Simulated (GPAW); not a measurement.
ZrTiN2:

```
Zr Ti N
1.0
     1.57391    0.90870    5.11815
    -1.57391    0.90870    5.11815
     0.00000   -1.81740    5.11815
Zr Ti N
1 1 2
Direct
  0.50000 0.50000 0.50000
  0.00000 0.00000 0.00000
  0.25633 0.25633 0.25633
  0.74367 0.74367 0.74367
```

The cell comes from a database or a generator and needn't be the stable form of this composition.

Base run:

| Property | Result |
| --- | --- |
| Program | GPAW 26.7.0 |
| Functional | LDA |
| Potentials or basis | the program's PAW data sets (release 1.2.1) made for this functional |
| Cutoff | 800 eV |
| Basis | pw |
| k mesh | 7 × 7 × 7 |
| Occupations | fermi-dirac, width 0.05 eV |
| Spin | no spin polarisation |

Its results: pressure -17.1 GPa; largest force 0.327 eV/Å.

The run is repeated on the same cell with these changes: cutoff from 800 eV to 600 eV; k mesh from 7 × 7 × 7 to 8 × 8 × 8. What comes out?

Pressure -23.6 GPa; largest force 0.367 eV/Å.

Caveats: the cutoff is short for stress and forces, so pressures can be off by a GPa or more (some runs); so large a pressure means that the cell lies far from this level's equilibrium, or that cutoff or potentials fall short (some runs).

Not every run made on this cell is shown here.

Wall-clock times with 4 atoms in the input: LDA single point, 1.7 min; LDA band structure, 4 min. They ran on one thread of Arm Neoverse V2. This isn't a like-for-like benchmark. The hosts were shared with other jobs, which can slow a run.
